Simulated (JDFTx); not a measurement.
# K2Se (Fm-3m) in JDFTx: reference runs

How does K2Se come out in PBE? The cell is run as given and disturbed, then over a range of volumes.

All numbers are computed with JDFTx 1.7.0 (patched build); they aren't measurements. Logs are shortened: lines on timing, memory, paths and dates and some standing lists are left out, and cuts for length are marked. The log counts tension as positive stress, the text compression.

**1. Starting point**

Symmetry: Fm-3m, No. 225, cubic system. The conventional cell has a = 7.676 Å, b = 7.676 Å, c = 7.676 Å, α = 90.00°, β = 90.00°, γ = 90.00°. Around Se (site symmetry m-3m) lie 8 K at 3.32 Å. K (site symmetry -43m) is surrounded by 4 Se at 3.32 Å.

**2. Equation of state, PBE, 35.43 Å³/atom (volume scaled by 0.94)**

K2Se.in

```
lattice \
    0.0000000000     7.1047116313     7.1047116313 \
    7.1047116313     0.0000000000     7.1047116313 \
    7.1047116313     7.1047116313     0.0000000000
coords-type Lattice
ion Se     0.0000000000     0.0000000000     0.0000000000 1
ion K      0.7500000000     0.7500000000     0.7500000000 1
ion K      0.2500000000     0.2500000000     0.2500000000 1

ion-species pseudo/Se.upf
ion-species pseudo/K.upf
elec-cutoff 43 344
elec-ex-corr gga-PBE
kpoint-folding 6 6 6
elec-smearing Fermi 0.0018374661
elec-n-bands 24
electronic-SCF nIterations 100 energyDiffThreshold 1e-09
electronic-minimize nIterations 30 energyDiffThreshold 1e-7
forces-output-coords Cartesian

dump-name run.$VAR
dump End Ecomponents EigStats BandEigs Kpoints Forces Stress
```

Potentials or basis: PseudoDojo-SR-PBE-0.5-standard.

Started as:

```
jdftx -c 1 -i K2Se.in -o K2Se.out
```

Log:

```text
*************** JDFTx 1.7.0 (patched build) ***************

Input parsed successfully to the following command list (including defaults):
[... the input with its defaults ...]

---------- Setting up symmetries ----------

Found 48 point-group symmetries of the bravais lattice
Found 48 space-group symmetries with basis
Applied RMS atom displacement 0 bohrs to make symmetries exact.

---------- Initializing the Grid ----------
R =
[            0      7.10471      7.10471  ]
[      7.10471            0      7.10471  ]
[      7.10471      7.10471            0  ]
unit cell volume = 717.248
G =
[  -0.442184   0.442184   0.442184  ]
[   0.442184  -0.442184   0.442184  ]
[   0.442184   0.442184  -0.442184  ]
Minimum fftbox size, Smin = [  84  84  84  ]
Chosen fftbox size, S = [  84  84  84  ]

---------- Initializing tighter grid for wavefunction operations ----------
R =
[            0      7.10471      7.10471  ]
[      7.10471            0      7.10471  ]
[      7.10471      7.10471            0  ]
unit cell volume = 717.248
G =
[  -0.442184   0.442184   0.442184  ]
[   0.442184  -0.442184   0.442184  ]
[   0.442184   0.442184  -0.442184  ]
Minimum fftbox size, Smin = [  60  60  60  ]
Chosen fftbox size, S = [  60  60  60  ]

---------- Exchange Correlation functional ----------
Initalized PBE GGA exchange.
Initalized PBE GGA correlation.

---------- Setting up pseudopotentials ----------
Width of ionic core gaussian charges (only for fluid interactions / plotting) set to 0

Reading pseudopotential file 'pseudo/Se.upf':
  'Se' pseudopotential, 'PBE' functional
  Generated using ONCVPSP code by D. R. Hamann
  16 valence electrons, 3 orbitals, 6 projectors, 1001 radial grid points, with lMax = 2
    3D    l: 2   occupation: 10.0   eigenvalue: -1.952304
    4S    l: 0   occupation:  2.0   eigenvalue: -0.635300
    4P    l: 1   occupation:  4.0   eigenvalue: -0.239292
  Core radius for overlap checks: 1.83 bohrs.

Reading pseudopotential file 'pseudo/K.upf':
  'K' pseudopotential, 'PBE' functional
  Generated using ONCVPSP code by D. R. Hamann
  9 valence electrons, 3 orbitals, 6 projectors, 1001 radial grid points, with lMax = 2
    3S    l: 0   occupation:  2.0   eigenvalue: -1.298836
    3P    l: 1   occupation:  6.0   eigenvalue: -0.691386
    4S    l: 0   occupation:  1.0   eigenvalue: -0.085223
  WARNING: large normalization error in atomic orbital 2s (integral: 0.980832).
  Core radius for overlap checks: 1.56 bohrs.

Initialized 2 species with 3 total atoms.

Folded 1 k-points by 6x6x6 to 216 k-points.

---------- Setting up k-points, bands, fillings ----------
Reduced to 16 k-points under symmetry.
Computing the number of bands and number of electrons
Calculating initial fillings.
nElectrons:  34.000000   nBands: 24   nStates: 16

----- Setting up reduced wavefunction bases (one per k-point) -----
average nbasis = 9656.282 , ideal nbasis = 9659.753

---------- Setting up ewald sum ----------
Optimum gaussian width for ewald sums = 3.015980 bohr.
Real space sum over 1331 unit cells with max indices [  5  5  5  ]
Reciprocal space sum over 3375 terms with max indices [  7  7  7  ]

---------- Allocating electronic variables ----------
Initializing wave functions:  linear combination of atomic orbitals
Note: number of bands (24) exceeds available atomic orbitals (19)
Se pseudo-atom occupations:   s ( 2 )  p ( 4 )  d ( 10 )
K pseudo-atom occupations:   s ( 2 1 )  p ( 6 )
	FillingsUpdate:  mu: +0.264326497  nElectrons: 34.000000
LCAOMinimize: Iter:   0  F: -168.1457753085089450  |grad|_K:  3.945e-03  alpha:  1.000e+00
	FillingsUpdate:  mu: +0.215432076  nElectrons: 34.000000
LCAOMinimize: Iter:   1  F: -168.2001461388482539  |grad|_K:  5.726e-04  alpha:  5.404e-01  linmin: -1.637e-01  cgtest:  7.516e-01
LCAOMinimize: Encountered beta<0, resetting CG.
[... 5 lines of inner loops ...]
LCAOMinimize: Iter:   4  F: -168.2009960882371047  |grad|_K:  8.937e-07  alpha:  5.389e-01  linmin:  1.625e-03  cgtest: -3.426e-03
	FillingsUpdate:  mu: +0.209377130  nElectrons: 34.000000
LCAOMinimize: Iter:   5  F: -168.2009960915954139  |grad|_K:  4.930e-08  alpha:  9.114e-01  linmin: -5.162e-03  cgtest:  3.913e-02
LCAOMinimize: Converged (|Delta F|<1.000000e-06 for 2 iters).

-------- Electronic minimization -----------
Will mix electronic density at each iteration.
	FillingsUpdate:  mu: +0.209377130  nElectrons: 34.000000
	FillingsUpdate:  mu: +0.190128585  nElectrons: 34.000000
SCF: Cycle:  0   F: -168.229457301522132   dF: -2.846e-02   |Residual|: 1.228e-01   |deigs|: 2.365e-01
	FillingsUpdate:  mu: +0.175923360  nElectrons: 34.000000
SCF: Cycle:  1   F: -168.273801471482216   dF: -4.434e-02   |Residual|: 3.172e-02   |deigs|: 4.323e-02
	FillingsUpdate:  mu: +0.171383192  nElectrons: 34.000000
SCF: Cycle:  2   F: -168.277551743074696   dF: -3.750e-03   |Residual|: 6.379e-03   |deigs|: 1.445e-02
	FillingsUpdate:  mu: +0.171266801  nElectrons: 34.000000
SCF: Cycle:  3   F: -168.277824789734979   dF: -2.730e-04   |Residual|: 2.181e-03   |deigs|: 1.920e-03
	FillingsUpdate:  mu: +0.171528852  nElectrons: 34.000000
SCF: Cycle:  4   F: -168.277888768806491   dF: -6.398e-05   |Residual|: 1.072e-03   |deigs|: 7.651e-04
	FillingsUpdate:  mu: +0.172036900  nElectrons: 34.000000
SCF: Cycle:  5   F: -168.277908338488629   dF: -1.957e-05   |Residual|: 5.923e-04   |deigs|: 6.065e-04
	FillingsUpdate:  mu: +0.172142748  nElectrons: 34.000000
SCF: Cycle:  6   F: -168.277913362632262   dF: -5.024e-06   |Residual|: 2.845e-04   |deigs|: 3.500e-04
	FillingsUpdate:  mu: +0.172293302  nElectrons: 34.000000
SCF: Cycle:  7   F: -168.277916081759940   dF: -2.719e-06   |Residual|: 2.173e-04   |deigs|: 2.694e-04
	FillingsUpdate:  mu: +0.172298807  nElectrons: 34.000000
SCF: Cycle:  8   F: -168.277917245996520   dF: -1.164e-06   |Residual|: 7.004e-05   |deigs|: 1.710e-04
	FillingsUpdate:  mu: +0.172313124  nElectrons: 34.000000
SCF: Cycle:  9   F: -168.277918041876035   dF: -7.959e-07   |Residual|: 6.432e-05   |deigs|: 1.196e-04
	FillingsUpdate:  mu: +0.172317407  nElectrons: 34.000000
SCF: Cycle: 10   F: -168.277918238179552   dF: -1.963e-07   |Residual|: 9.694e-05   |deigs|: 7.027e-05
	FillingsUpdate:  mu: +0.172305976  nElectrons: 34.000000
SCF: Cycle: 11   F: -168.277918429377962   dF: -1.912e-07   |Residual|: 6.183e-05   |deigs|: 1.786e-04
	FillingsUpdate:  mu: +0.172306132  nElectrons: 34.000000
SCF: Cycle: 12   F: -168.277918478939966   dF: -4.956e-08   |Residual|: 3.456e-05   |deigs|: 9.051e-05
	FillingsUpdate:  mu: +0.172304343  nElectrons: 34.000000
SCF: Cycle: 13   F: -168.277918521070433   dF: -4.213e-08   |Residual|: 2.870e-05   |deigs|: 1.306e-04
	FillingsUpdate:  mu: +0.172304698  nElectrons: 34.000000
SCF: Cycle: 14   F: -168.277918535588583   dF: -1.452e-08   |Residual|: 2.985e-05   |deigs|: 6.111e-05
	FillingsUpdate:  mu: +0.172302252  nElectrons: 34.000000
SCF: Cycle: 15   F: -168.277918546839857   dF: -1.125e-08   |Residual|: 6.346e-06   |deigs|: 8.854e-05
	FillingsUpdate:  mu: +0.172302331  nElectrons: 34.000000
SCF: Cycle: 16   F: -168.277918550982349   dF: -4.142e-09   |Residual|: 5.475e-06   |deigs|: 3.998e-05
	FillingsUpdate:  mu: +0.172301708  nElectrons: 34.000000
SCF: Cycle: 17   F: -168.277918554278756   dF: -3.296e-09   |Residual|: 7.020e-06   |deigs|: 2.679e-05
	FillingsUpdate:  mu: +0.172302111  nElectrons: 34.000000
SCF: Cycle: 18   F: -168.277918555836607   dF: -1.558e-09   |Residual|: 2.408e-06   |deigs|: 2.497e-05
	FillingsUpdate:  mu: +0.172301770  nElectrons: 34.000000
SCF: Cycle: 19   F: -168.277918556936584   dF: -1.100e-09   |Residual|: 2.137e-06   |deigs|: 3.063e-05
	FillingsUpdate:  mu: +0.172301400  nElectrons: 34.000000
SCF: Cycle: 20   F: -168.277918557362000   dF: -4.254e-10   |Residual|: 1.150e-06   |deigs|: 1.767e-05
	FillingsUpdate:  mu: +0.172301266  nElectrons: 34.000000
SCF: Cycle: 21   F: -168.277918557746489   dF: -3.845e-10   |Residual|: 6.535e-07   |deigs|: 2.511e-05
SCF: Converged (|Delta E|<1.000000e-09 for 2 iters).

Setting wave functions to eigenvectors of Hamiltonian

# Stress tensor in Cartesian coordinates [Eh/a0^3]:
[ -5.82015e-05            0            0  ]
[            0 -5.82015e-05            0  ]
[            0            0 -5.82015e-05  ]

# Ionic positions in lattice coordinates:
ion Se   0.000000000000000   0.000000000000000   0.000000000000000 1
ion K   0.750000000000000   0.750000000000000   0.750000000000000 1
ion K   0.250000000000000   0.250000000000000   0.250000000000000 1

# Forces in Cartesian coordinates:
force Se  -0.000000000000000   0.000000000000000  -0.000000000000000 1
force K  -0.000000000000000   0.000000000000000  -0.000000000000000 1
force K  -0.000000000000000   0.000000000000000  -0.000000000000000 1

# Energy components:
   Eewald =      -89.9024592991636524
       EH =       60.5001973455445992
     Eloc =     -169.4113156117680319
      Enl =      -44.6090406987966048
      Exc =      -37.0909725353542186
 Exc_core =       13.1887239011409392
       KE =       99.0469483406514684
-------------------------------------
     Etot =     -168.2779185577455223
       TS =        0.0000000000009672
-------------------------------------
        F =     -168.2779185577464887

IonicMinimize: Iter:   0  F: -168.277918557746489  |grad|_K:  5.581e-36
IonicMinimize: Converged (|grad|_K<1.000000e-04).

#--- Lowdin population analysis ---
# oxidation-state Se -1.221
# oxidation-state K +0.679 +0.679

Dumping 'run.eigStats' ...
	eMin: -1.522702 at state 12 ( [ +0.000000 +0.500000 +0.500000 ] spin 0 )
	HOMO: +0.125960 at state 12 ( [ +0.000000 +0.500000 +0.500000 ] spin 0 )
	mu  : +0.172301
	LUMO: +0.210095 at state 0 ( [ +0.000000 +0.000000 +0.000000 ] spin 0 )
	eMax: +0.421467 at state 0 ( [ +0.000000 +0.000000 +0.000000 ] spin 0 )
	HOMO-LUMO gap: +0.084135
	Optical gap  : +0.091094 at state 0 ( [ +0.000000 +0.000000 +0.000000 ] spin 0 )
Done!
[note: mu as printed may lie anywhere between the filled and the empty levels]
```

Run time: 7.9 min. Hardware: 1 thread of Arm Neoverse N1, shared host; peak memory 0.3 GiB.

Results:

```yaml
Free_energy: -4579.0754 eV
Pressure: 1.7 GPa
Band_gap_on_the_k_mesh: 2.29 eV, indirect (least direct gap 2.48 eV)
Loewdin_charges: Se -1.22; K +0.68 e
```

**3. Equation of state, PBE, 36.18 Å³/atom (volume scaled by 0.96)**

Changes to K2Se.in since step 2:

```diff
@@ -1,5 +1,5 @@
 lattice \
-    0.0000000000     7.1047116313     7.1047116313 \
-    7.1047116313     0.0000000000     7.1047116313 \
-    7.1047116313     7.1047116313     0.0000000000
+    0.0000000000     7.1547464601     7.1547464601 \
+    7.1547464601     0.0000000000     7.1547464601 \
+    7.1547464601     7.1547464601     0.0000000000
 coords-type Lattice
@@ -21,2 +21,2 @@
 dump-name run.$VAR
-dump End Ecomponents EigStats BandEigs Kpoints Forces Stress
+dump End Ecomponents EigStats BandEigs Kpoints Forces Stress ElecDensity Dtot KEdensity
```

Potentials or basis: PseudoDojo-SR-PBE-0.5-standard.

Started as:

```
jdftx -c 1 -i K2Se.in -o K2Se.out
```

Wall time 10 min (1 thread of Arm Neoverse N1, shared host); peak memory 0.35 GiB.

Results (log left out):

```yaml
Free_energy: -4579.0963 eV
Pressure: 1.2 GPa
Band_gap_on_the_k_mesh: 2.24 eV, indirect (least direct gap 2.41 eV)
Loewdin_charges: Se -1.22; K +0.68 e
```

**4. Equation of state, PBE, 36.94 Å³/atom (volume scaled by 0.98)**

Changes to K2Se.in since step 3:

```diff
@@ -1,5 +1,5 @@
 lattice \
-    0.0000000000     7.1547464601     7.1547464601 \
-    7.1547464601     0.0000000000     7.1547464601 \
-    7.1547464601     7.1547464601     0.0000000000
+    0.0000000000     7.2040910985     7.2040910985 \
+    7.2040910985     0.0000000000     7.2040910985 \
+    7.2040910985     7.2040910985     0.0000000000
 coords-type Lattice
```

Started as:

```
jdftx -c 1 -i K2Se.in -o K2Se.out
```

It took 8.5 min on 1 thread of Arm Neoverse N1, shared host; peak memory 0.35 GiB.

It converged, with:

| Item | Value |
| --- | --- |
| Free energy | -4579.1110 eV |
| Pressure | 0.8 GPa |
| Band gap on the k mesh | 2.20 eV, indirect (least direct gap 2.35 eV) |
| Loewdin charges | Se -1.22; K +0.68 e |

**5. Equation of state, PBE, 37.69 Å³/atom**

Changes to K2Se.in since step 4:

```diff
@@ -1,5 +1,5 @@
 lattice \
-    0.0000000000     7.2040910985     7.2040910985 \
-    7.2040910985     0.0000000000     7.2040910985 \
-    7.2040910985     7.2040910985     0.0000000000
+    0.0000000000     7.2527688663     7.2527688663 \
+    7.2527688663     0.0000000000     7.2527688663 \
+    7.2527688663     7.2527688663     0.0000000000
 coords-type Lattice
```

Started as:

```
jdftx -c 1 -i K2Se.in -o K2Se.out
```

Run time: 8.1 min. Hardware: 1 thread of Arm Neoverse N1, shared host; peak memory 0.36 GiB.

Results (log left out):

```yaml
Free_energy: -4579.1200 eV
Pressure: 0.5 GPa
Band_gap_on_the_k_mesh: 2.15 eV, indirect (least direct gap 2.29 eV)
Loewdin_charges: Se -1.21; K +0.67 e
```

**6. Equation of state, PBE, 38.44 Å³/atom (volume scaled by 1.02)**

Changes to K2Se.in since step 5:

```diff
@@ -1,5 +1,5 @@
 lattice \
-    0.0000000000     7.2527688663     7.2527688663 \
-    7.2527688663     0.0000000000     7.2527688663 \
-    7.2527688663     7.2527688663     0.0000000000
+    0.0000000000     7.3008018480     7.3008018480 \
+    7.3008018480     0.0000000000     7.3008018480 \
+    7.3008018480     7.3008018480     0.0000000000
 coords-type Lattice
```

Potentials or basis: PseudoDojo-SR-PBE-0.5-standard.

Started as:

```
jdftx -c 1 -i K2Se.in -o K2Se.out
```

Wall time 8 min (1 thread of Arm Neoverse N1, shared host); peak memory 0.35 GiB.

Results (log left out):

```
Free energy            : -4579.1241 eV
Pressure               : 0.1 GPa
Band gap on the k mesh : 2.11 eV, indirect (least direct gap 2.23 eV)
Loewdin charges        : Se -1.21; K +0.67 e
```

**7. Equation of state, PBE, 39.20 Å³/atom (volume scaled by 1.04)**

Changes to K2Se.in since step 6:

```diff
@@ -1,5 +1,5 @@
 lattice \
-    0.0000000000     7.3008018480     7.3008018480 \
-    7.3008018480     0.0000000000     7.3008018480 \
-    7.3008018480     7.3008018480     0.0000000000
+    0.0000000000     7.3482109807     7.3482109807 \
+    7.3482109807     0.0000000000     7.3482109807 \
+    7.3482109807     7.3482109807     0.0000000000
 coords-type Lattice
```

Started as:

```
jdftx -c 1 -i K2Se.in -o K2Se.out
```

Wall time 8.3 min (1 thread of Arm Neoverse N1, shared host); peak memory 0.36 GiB.

Results (log left out):

* Free energy: -4579.1235 eV
* Pressure: -0.2 GPa
* Band gap on the k mesh: 2.07 eV, indirect (least direct gap 2.17 eV)
* Loewdin charges: Se -1.21; K +0.67 e

**8. Equation of state, PBE, 39.95 Å³/atom (volume scaled by 1.06)**

Changes to K2Se.in since step 7:

```diff
@@ -1,5 +1,5 @@
 lattice \
-    0.0000000000     7.3482109807     7.3482109807 \
-    7.3482109807     0.0000000000     7.3482109807 \
-    7.3482109807     7.3482109807     0.0000000000
+    0.0000000000     7.3950161342     7.3950161342 \
+    7.3950161342     0.0000000000     7.3950161342 \
+    7.3950161342     7.3950161342     0.0000000000
 coords-type Lattice
```

Started as:

```
jdftx -c 1 -i K2Se.in -o K2Se.out
```

It took 8 min on 1 thread of Arm Neoverse N1, shared host; peak memory 0.36 GiB.

Results (log left out):

| Item | Value |
| --- | --- |
| Free energy | -4579.1189 eV |
| Pressure | -0.5 GPa |
| Band gap on the k mesh | 2.03 eV, indirect (least direct gap 2.12 eV) |
| Loewdin charges | Se -1.21; K +0.67 e |

**9. Equation of state, PBE**

Potentials or basis: PseudoDojo-SR-PBE-0.5-standard.

This step only gathers the single runs of the series.

What came out:

* Equilibrium volume: 38.73 Å³/atom
* Bulk modulus: 15.9 GPa
* Pressure derivative of the bulk modulus: 4.4

Energy against volume, from the lowest point:
```csv
volume (Å³/atom),energy (meV/atom)
35.428,16.21
36.182,9.25
36.936,4.36
37.690,1.34
38.444,0.00
39.197,0.17
39.951,1.71
```

PBE usually gives volumes a little too large and moduli too small. Zero-point motion and thermal expansion aren't in these numbers.

(Continued in part 2 of 2.)
